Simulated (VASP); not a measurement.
**InCo3N in VASP: the effect of functional**

The system is InCo3N.

```
In Co N
1.0
     3.82710    0.00000    0.00000
     0.00000    3.82710    0.00000
     0.00000    0.00000    3.82710
In Co N
1 3 1
Direct
  0.00000 0.00000 0.00000
  0.00000 0.50000 0.50000
  0.50000 0.00000 0.50000
  0.50000 0.50000 0.00000
  0.50000 0.50000 0.50000
```

The cell comes from a database or a generator and needn't be the stable form of this composition.

Alike in all runs:

- Program: VASP 6.6.1
- Task: band structure
- Cutoff: 520 eV
- k mesh: 5 × 5 × 5
- Occupations: fermi-dirac, width 0.05 eV
- Spin: collinear spin, ferromagnetic start
- Starting moments: [0.0, 2.0, 2.0, 2.0, 0.0] μB

```csv
functional,potentials or basis,moment (μB)
LDA,"VASP PAW LDA potentials, release 64 (In_d, Co, N)",?
PBEsol,"VASP PAW PBE potentials, release 64 (In_d, Co, N)",2.58
RPBE,"VASP PAW PBE potentials, release 64 (In_d, Co, N)",2.87
revPBE,"VASP PAW PBE potentials, release 64 (In_d, Co, N)",2.83
BLYP,"VASP PAW PBE potentials, release 64 (In_d, Co, N)",2.57
AM05,"VASP PAW PBE potentials, release 64 (In_d, Co, N)",2.47
PW91,"VASP PAW PBE potentials, release 64 (In_d, Co, N)",2.43
r2SCAN,"VASP PAW PBE potentials, release 64 (In_d, Co, N)",3.35
SCAN,"VASP PAW PBE potentials, release 64 (In_d, Co, N)",3.48
TPSS,"VASP PAW PBE potentials, release 64 (In_d, Co, N)",3.06
TB-mBJ,"VASP PAW PBE potentials, release 64 (In_d, Co, N)",3.50
```

Q: What does the run with functional LDA give?

A: Moment 2.21 μB.

Runs at the PBE level aren't shown here.

Cost: 11 timed runs behind this (inputs of 5 atoms) needed 1.7 to 8.3 min of wall time each (median 2.2 min), on one MPI rank of Intel Xeon Platinum 8259CL (Skylake/Cascade Lake). Among them: LDA band structure, 1.7 min; revPBE band structure, 1.9 min; AM05 band structure, 1.9 min; PW91 band structure, 2.5 min; SCAN band structure, 6.5 min; TPSS band structure, 8.3 min. Each time covers all that its run computed. The hosts were shared with other jobs, which can slow a run.
